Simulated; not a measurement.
**NaTiO2: the effect of functional**

The system is NaTiO2.

```
Ti Na O
1.0
     1.49648    0.86399    5.36281
    -1.49648    0.86399    5.36281
     0.00000   -1.72799    5.36281
Ti Na O
1 1 2
Direct
  0.50000 0.50000 0.50000
  0.00000 0.00000 0.00000
  0.23620 0.23620 0.23620
  0.76380 0.76380 0.76380
```

The cell comes from a database or a generator and needn't be the stable form of this composition.

The cell isn't the ideal one: volume scaled by 0.98.

Alike in all runs:

```yaml
Program: an electronic-structure code
Task: single point
Potentials_or_basis: all-electron LAPW, scalar-relativistic
Basis_error_allowed: 0.002 eV/atom
k_mesh: 10 × 10 × 10
Occupations: fermi-dirac, width 0.05 eV
Spin: no spin polarisation
```

```csv
functional,cutoff,pressure (GPa),largest force (eV/Å)
LDA,343 eV (chosen from the basis error),-6.5,0.01
PBEsol,344 eV (chosen from the basis error),?,?
r2SCAN,344 eV (chosen from the basis error),1.0,0.25
```

Problem. What does the run with functional PBEsol give?

Solution. Pressure -0.6 GPa; largest force 0.16 eV/Å.

Caveats: an odd number of electrons without spin polarisation forces a metal; a magnetic or distorted state may lie lower.

The runs don't all hold the same shells in valence.

Wall-clock times with 4 atoms in the input: PBEsol single point, 32 s; LDA single point, 33 s; r2SCAN single point, 36 s. They ran on 2 threads of Arm Neoverse V1. Each time covers all that its run computed. The hosts were shared with other jobs. The program was a development build.
